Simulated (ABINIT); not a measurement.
Runs of ABINIT 10.8.3 (patched build) on NdSb. Symmetry: Fm-3m, No. 225, cubic system. Conventional cell: a = 6.338 Å, b = 6.338 Å, c = 6.338 Å, α = 90.00°, β = 90.00°, γ = 90.00°. Nd (site symmetry m-3m) has 6 Sb at 3.17 Å as nearest neighbours. Around Sb (site symmetry m-3m) lie 6 Nd at 3.17 Å. 

```tsv
task	level	potentials or basis	cell	k mesh	cutoff (eV)	fine-grid cutoff	cell freedom (optcell)	optimiser (ionmov)	cutoff smearing ecutsm (Ha)	force stop (Ha/bohr)	gap on the mesh (eV)	pressure (GPa)	moment (μB)
single point	LDA	JTH PAW LDA v2.0	cell relaxed	5 × 5 × 5	544	1088.46 eV	-	-	-	-	none	0.1	3.08
single point	PBE+D3(BJ)	JTH PAW PBE v2.0	as given	5 × 5 × 5	544	1088.46 eV	-	-	-	-	none	(a)	3.09
single point	PBEsol	JTH PAW PBE v2.0	as given	5 × 5 × 5	408	816.342 eV	-	-	-	-	none	-	3.09
relaxation of cell and atoms	LDA	JTH PAW LDA v2.0	relaxed	5 × 5 × 5	544	1088.46 eV	2	2	0.5	2e-05	none	0.0	3.09
phonons	LDA	JTH PAW LDA v2.0	cell relaxed at zero pressure by an earlier run	4 × 4 × 4, with 4 shifts	544	1088.46 eV	-	-	0.5	-	-	-0.4	(b)
```

Alike in all rows: spin collinear, ferromagnetic start; smearing fermi-dirac 0.05 eV.

**Question.** Fill in the values left out.

**Answer.** (a) -0.9; (b) 3.06.

Caveats: the magnetic or orbital state may not be the lowest; spin-orbit coupling is left out, which moves the levels of the heavy elements; without U or exact exchange the f levels are misplaced, which can close gaps and shift moments and volumes; pairwise dispersion overbinds metals, which lowers pressure and volume (some runs); the PAW data sets were made with another functional, which shifts forces and pressure a little (some runs); the mesh is coarse for a metal's response (some runs).

A k mesh can miss the band edges, and the runs leave out spin-orbit coupling on Nd, Sb.

A gap of «none» marks a metal or a gap under the smearing width.

Wall time of the runs: LDA single point (2 atoms), 55 s; PBEsol single point (2 atoms), 69 s; PBE+D3(BJ) single point (2 atoms), 77 s; LDA cell relaxation (2 atoms), 5.8 min; LDA phonon run, 24 min. They ran on one thread of Arm Neoverse V1 or Arm Neoverse V2. This isn't a like-for-like benchmark. The hosts were shared with other jobs, which can slow a run.
